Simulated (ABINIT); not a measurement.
Crystal: Te2Pd (Merenskyite).

```
Te Pd
1.0
     4.03650    0.00000    0.00000
    -2.01825    3.49571    0.00000
     0.00000    0.00000    5.12620
Te Pd
2 1
Direct
  0.66667 0.33333 0.75000
  0.33333 0.66667 0.25000
  0.00000 0.00000 0.00000
```

Base run:

| Quantity | Value |
| --- | --- |
| Program | ABINIT 10.8.3 (patched build) |
| Functional | PBE |
| Potentials or basis | SPMS NC PBE v1.0 |
| Cutoff | 707 eV |
| k mesh | 8 × 8 × 5 |
| Occupations | fermi-dirac, width 0.05 eV |
| Spin | no spin polarisation |

Its results: band gap on the k mesh none (metal or under the smearing width); pressure 7.3 GPa; largest force 1.009 eV/Å.

Question: The run is repeated on the same cell with these changes: potentials or basis from SPMS NC PBE v1.0 to unnamed-code NC PBE; cutoff from 707 eV to 1116 eV. What comes out?

Answer: Band gap on the k mesh none (metal or under the smearing width); pressure 6.9 GPa; largest force 0.945 eV/Å.

Caveats: the cell's inner coordinates are idealised or old, which leaves forces on the atoms.

Time and hardware: of two timed runs behind this (PBE single point; inputs of 3 atoms), the shorter needed 2.4 min of wall time and the longer 10 min, on one thread of Arm Neoverse V2. Launch command: `abinit run.abi > log 2>&1`. The hosts were shared with other jobs, which can slow a run.
